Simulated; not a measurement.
# KF (Carobbiite): the effect of functional

Crystal: KF (Carobbiite).

```
K F
1.0
     0.00000    2.67185    2.67185
     2.67185    0.00000    2.67185
     2.67185    2.67185    0.00000
K F
1 1
Direct
  0.00000 0.00000 0.00000
  0.50000 0.50000 0.50000
```

Alike in all runs:

| Property | Result |
| --- | --- |
| Program | unnamed code |
| Task | band structure |
| Potentials or basis | all-electron LAPW, scalar-relativistic |
| Basis error allowed | 0.001 eV/atom |
| k mesh | 9 × 9 × 9 |
| Occupations | fermi-dirac, width 0.05 eV |
| Spin | no spin polarisation |

| functional | cutoff | gap on the mesh (eV) | pressure (GPa) |
| --- | --- | --- | --- |
| LDA | 202 eV (chosen from the basis error) | ? | ? |
| PBEsol | 203 eV (chosen from the basis error) | 6.04 | -0.7 |
| r2SCAN | 204 eV (chosen from the basis error) | 6.83 | -0.5 |

What does the run with functional LDA give?

gap on the mesh 5.80 eV; pressure -3.5 GPa.

Wall times with 2 atoms in the input: LDA band structure, 8.6 s; PBEsol band structure, 9.1 s; r2SCAN band structure, 11 s. They ran on one thread of Arm Neoverse V1. This isn't a like-for-like benchmark. The hosts were shared, so the times are rough. The program was a development build.
